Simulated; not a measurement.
Crystal: SnS2 (Berndtite-2T).

```
CELL_PARAMETERS angstrom
3.63900 0.00000 0.00000
-1.81950 3.15147 0.00000
0.00000 0.00000 5.86800
ATOMIC_POSITIONS crystal
Sn 0.00000 0.00000 0.00000
S 0.66667 0.33333 0.75000
S 0.33333 0.66667 0.25000
```

Base run:

```yaml
Program: an electronic-structure code
Functional: LDA
Potentials_or_basis: built-in PAW
Cutoff: "420 eV (not typed: the program's choice for these potentials)"
k_mesh: 8 × 8 × 5
Occupations: fermi-dirac, width 0.05 eV
Spin: no spin polarisation
```

Its results: band gap on the k mesh 1.28 eV, indirect (least direct gap 1.72 eV); pressure -0.7 GPa.

After a change of settings the same cell gave: band gap on the k mesh 1.44 eV, indirect (least direct gap 1.88 eV); pressure 8.7 GPa. Which change was it?
A. functional from LDA to PBEsol
B. functional from LDA to revPBE
C. functional from LDA to BLYP
D. functional from LDA to r2SCAN0; cutoff from 420 eV (not typed: the program's choice for these potentials) to 500 eV (not typed: the program's choice for these potentials); k mesh from 8 × 8 × 5 to 4 × 4 × 3

C.

BLYP binds less tightly than LDA, so the same cell stands under more pressure.

Caveats: spin-orbit coupling is left out, which moves the levels of the heavy elements; the PAW data sets come from PBE, with cores solved anew for the run's functional, which leaves a small shift of forces and pressure; this functional lacks dispersion, which binds the layers, so the pressure and a relaxed spacing across them are unreliable (some runs).

Runs at the PBE level aren't shown here.

Timing: 9 timed runs behind this (inputs of 3 atoms) took 7.8 s to 7.6 min of wall time each (median 54 s), on 2 threads of Intel Xeon at 2.5 GHz (Skylake/Cascade Lake). Among them: PBEsol band structure, 7.8 s; BLYP band structure, 7.9 s; LDA band structure, 8.6 s; revPBE band structure, 13 s; LDA band structure with spin-orbit coupling, 54 s; r2SCAN0 band structure, 7.6 min. Each time covers all that its run computed. The hosts were shared, and the program was a development build.
